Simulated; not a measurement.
# Cu under changes of volume

One of the cells (11.810 Å³/atom); the others are scaled copies at fixed shape and fractional positions:

```
Cu
1.0
     0.00000    1.80750    1.80750
     1.80750    0.00000    1.80750
     1.80750    1.80750    0.00000
Cu
1
Direct
  0.00000 0.00000 0.00000
```

| Item | Value |
| --- | --- |
| Program | unnamed code |
| Functional | r2SCAN |
| Potentials or basis | all-electron LAPW, scalar-relativistic |
| Cutoff | 295 eV (chosen from the basis error) |
| Basis error allowed | 0.001 eV/atom |
| k mesh | 13 × 13 × 13 |
| Occupations | fermi-dirac, width 0.05 eV |
| Spin | no spin polarisation |

```tsv
volume (Å³/atom)	energy over the lowest point (meV/atom)	pressure (GPa)
11.102	4.57	5.0
11.338	0.00	1.3
11.574	0.62	-2.0
11.810	5.84	-5.0
12.047	15.10	-7.5
12.283	27.90	-9.8
12.519	?	?
```

Task: What does the run at 12.519 Å³/atom give?

Result: Energy over the lowest point 43.89 meV/atom; pressure -11.8 GPa.

Worked out: A Birch-Murnaghan fit of order 3 (a polynomial in V^(-2/3)) to the other rows has its minimum at 11.42 Å³/atom with B0 = V·E''(V) = 163 GPa and B' = 5.2. It gives 43.80 meV/atom at 12.519 Å³/atom, against the run's 43.89, and -dE/dV = -11.8 GPa, against -11.8.

Energies are extrapolated to zero smearing.

Run times: 7 timed runs behind this (r2SCAN single point) took 8.2 to 11 s of wall time each (median 9.5 s), on one thread of AMD EPYC 7R43 (Zen 3). Launch command: `dft run input.yaml --threads 1 --pin off --max-ram 3072MiB --backend cpu --events-out ev --progress --plain --runs-dir out`. The hosts were shared, and the program was a development build.
